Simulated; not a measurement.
The system is EuS.

```
CELL_PARAMETERS angstrom
0.00000 2.97850 2.97850
2.97850 0.00000 2.97850
2.97850 2.97850 0.00000
ATOMIC_POSITIONS crystal
Eu 0.00000 0.00000 0.00000
S 0.50000 0.50000 0.50000
```

Base run:

* Program: an electronic-structure code
* Functional: PBE
* Potentials or basis: built-in PAW
* Cutoff: 420 eV (not typed: the program's choice for these potentials)
* k mesh: 8 × 8 × 8
* Occupations: fermi-dirac, width 0.05 eV
* Spin: collinear spin, ferromagnetic start
* Starting moments: [7.0, 0.0] μB
* Hubbard terms: Eu f U = 4 eV

Its results: band gap on the k mesh 0.18 eV, indirect (least direct gap 0.47 eV); pressure 0.1 GPa; net moment 7.00 μB per cell; site moments Eu +6.85; S -0.06 μB.

Question: The run is repeated on the same cell with these changes: functional from PBE to SVWN5; hubbard terms from Eu f U = 4 eV to none; hubbard projectors from ortho-atomic (the default) to none. What comes out?

Answer: Band gap on the k mesh none (metal or under the smearing width); pressure -7.5 GPa; net moment 6.96 μB per cell; site moments Eu +6.74; S -0.05 μB.

Several settings changed at once, so the effect can't be laid on one alone.

Caveats: spin-orbit coupling is left out, which moves the levels of the heavy elements; a cell with one magnetic atom can't hold antiferromagnetic order, which such compounds often take; the magnetic or orbital state may not be the lowest (some runs); without U or exact exchange the f levels are misplaced, which can close gaps and shift moments and volumes (some runs); the PAW data sets come from PBE, with cores solved anew for the run's functional, which leaves a small shift of forces and pressure (some runs).

Wall-clock times with 2 atoms in the input: SVWN5 band structure, 5.7 s; PBE+U band structure, 7.7 s. They ran on 2 threads of Arm Neoverse V2. Launch command: `dft run input.yaml --threads 2 --pin off --max-ram 5120MiB --backend cpu --events-out ev --progress --plain --runs-dir out`. The times give a sense of scale, and aren't a controlled comparison. The hosts were shared, so the times are rough. The program was a development build.
